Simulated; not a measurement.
**TlInTe2: a fit and a missing row**

TlInTe2, I4/mcm, a = 8.406 Å, c = 7.130 Å. The structure is a COD entry; whether it is the stable form wasn't checked. The program: PBEsol, PAW, 420 eV, Γ-centred 8×8×8 mesh on 8 atoms, Gaussian smearing 0.02 eV; no spin polarisation. Shape and atoms are relaxed at each volume; pressure is positive in compression.

| V (Å³/atom) | P (GPa) |
| --- | --- |
| 29.599 | 1.89 |
| 30.544 | 0.84 |
| 31.488 | 0.00 |
| 32.433 | -0.73 |
| 33.377 | ? |

Problem. Take V0 = 31.488 Å³/atom, fit the third-order Birch–Murnaghan form to the other rows, and predict the missing pressure.

Solution. With the Eulerian strain f = ½[(V0/V)^(2/3) − 1] and y = P/[3f(1 + 2f)^(5/2)], the form is the line y = B0 + 1.5 B0 (B0′ − 4) f. Rows (f, y): 0.02105, 27.00; 0.01025, 25.97; -0.00976, 26.19. Means f = 0.007180, y = 26.387; Σ(Δf)² = 0.0004888, ΣΔfΔy = 0.01056; the slope is their ratio. y = 26.23 + 21.60 f GPa, so B0 = 26.2 GPa and B0′ = 4 + 2 × (21.60)/(3 × 26.23) = 4.55. At V = 33.377, f = -0.01905, y = 25.819 and P = -1.34 GPa. The run gave -1.31 GPa, so the fit is 0.03 GPa too low, within twice the rms miss on the fitted rows (0.02 GPa). The form still works here, 33 % of the fitted range beyond its end.

Where the gap has closed, the smearing of 0.02 eV or less is narrow for a metal on this mesh. Spin–orbit coupling is left out, which can shift energies with elements as heavy as these.

Closed-shell ions balance this formula, and semilocal functionals make gaps too small, so «metal» can mean here that the functional has closed a real gap.

Cost: 5 runs of about 20 core-minutes in all, on Arm Neoverse V2 (shared hosts).